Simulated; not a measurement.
BeTe (P6_3mc) from a database of computed structures, relaxed with r2SCAN, was run under altered settings. All numbers are computed, without spin polarisation but where a row says otherwise.

```
CELL_PARAMETERS angstrom
3.98662 0.00000 0.00000
-1.99331 3.45251 0.00000
0.00000 0.00000 6.58138
ATOMIC_POSITIONS crystal
Be 0.66667 0.33333 0.50074
Be 0.33333 0.66667 0.00074
Te 0.66667 0.33333 0.87426
Te 0.33333 0.66667 0.37426
```

The base run's other keys:
```yaml
kpoints:
  mp_grid: { grid: [6, 6, 2] }
hamiltonian:
  xc: hse06
scf:
  occupations: { method: fixed }
  n_extra_bands: 5
```

It takes 13 iterations with 1761 plane waves at 420 eV and 14 k points, and leaves a mean stress of -0.88 GPa. The gap over this mesh is 2.918 eV. It ran on 4 threads of Arm Neoverse V1 (shared host).

Outcomes, with energy and stress as changes against the base:
```tsv
setting	outcome	ΔF (meV/atom)	Δ mean stress (GPa)	gap on the mesh (eV)	iterations	wall time
PBE hybrid, exx coeff 0.2, omega 0.2078 1/Å	converged	–	+0.2	2.779	12	19 s
PBE hybrid, exx coeff 0.1, omega 0.5 1/Å	converged	–	+0.8	2.350	10	18 s
PBE hybrid, exx coeff 0.35, omega 0.2078 1/Å	converged	–	-0.4	3.202	13	19 s
PBE hybrid, exx coeff -0.2, omega 0.2078 1/Å	refused	–	–	–	–	0.03 s
scf.convergence.dr2_threshold: 0.0001	converged, warned	0.0	0.0	2.918	12	19 s
```
A dash marks a value that wasn't obtained or can't be compared. Stress is positive in compression. The base took 19 s. The base's mesh is coarse for a hybrid, so its own values aren't converged.

- PBE hybrid, exx coeff 0.2, omega 0.2078 1/Å. That is 20 % exact exchange, screened with ω = 0.2078 1/Å, against HSE06's 25 % screened at 0.208 1/Å. The mean stress moves by +0.2 GPa and the gap on the mesh by -0.139 eV (to 2.779). Totals of different functionals aren't comparable.
- PBE hybrid, exx coeff 0.1, omega 0.5 1/Å. That is 10 % exact exchange, screened with ω = 0.5 1/Å, against HSE06's 25 % screened at 0.208 1/Å. The mean stress moves by +0.8 GPa and the gap on the mesh by -0.568 eV (to 2.350). Totals of different functionals aren't comparable.
- PBE hybrid, exx coeff 0.35, omega 0.2078 1/Å. That is 35 % exact exchange, screened with ω = 0.2078 1/Å, against HSE06's 25 % screened at 0.208 1/Å. The mean stress moves by -0.4 GPa and the gap on the mesh by +0.284 eV (to 3.202). Totals of different functionals aren't comparable.
- PBE hybrid, exx coeff -0.2, omega 0.2078 1/Å. It is rejected at once. Error: invalid value for `hamiltonian.xc.exx.coeff`: must be finite and in (0, 1]; got -0.2
- scf.convergence.dr2_threshold: 0.0001. It converges in 12 iterations against the base's 13. Even so loose a threshold leaves the results unchanged here, which can't be counted on. Warned: force scf threshold loose.

Within 1 meV an atom, 0.1 GPa and 0.005 eV of the base stay: scf.convergence.dr2_threshold: 0.0001.

No spin-orbit coupling is included; it can move band edges with weight on the heavy atoms by tenths of an eV.

The meshes of the hybrids are coarse, so their gaps aren't converged to the digits shown.
